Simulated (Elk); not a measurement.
## Sb: equation of state with LDA

Crystal: Sb.

```xyz
1
Lattice="0.0000 2.3712 2.3712 2.3712 0.0000 2.3712 2.3712 2.3712 0.0000" Properties=species:S:1:pos:R:3 pbc="T T T"
Sb    0.0000    0.0000    0.0000
```

This isn't the form of Sb at room conditions, which is rhombohedral.

| Quantity | Value |
| --- | --- |
| Program | Elk 11.2.3 (patched build) |
| Task | equation of state |
| Functional | LDA |
| Potentials or basis | APW+lo converged |
| rgkmax | 10 |
| k mesh | 10 × 10 × 10 |
| Occupations | fermi-dirac, width 0.05 eV |
| Spin | no spin polarisation |
| Muffin-tin radii | Sb 2.6 bohr |
| gmaxvr | 20 |
| lmaxapw | 10 |
| lmaxo | 8 |
| nrmtscf | 1.5 |
| nxlo | 2 |
| lorbcnd | yes |
| nempty | 8 |
| epspot | 1e-06 |
| epsengy | 1e-05 |
| maxscl | 120 |
| tforce | yes |

- Equilibrium volume: 25.71 Å³/atom
- Bulk modulus: 66 GPa
- Pressure derivative of the bulk modulus: 3.3

Energy against volume, from the lowest point:
```csv
volume (Å³/atom),energy (meV/atom)
25.066,3.31
25.599,0.00
26.133,1.32
26.666,6.93
27.199,16.38
27.733,29.45
28.266,45.73
```

All runs of the series together: 100 s on 2 threads of Arm Neoverse V1 (shared host).

Spin-orbit coupling is left out, which matters for the levels of Sb.
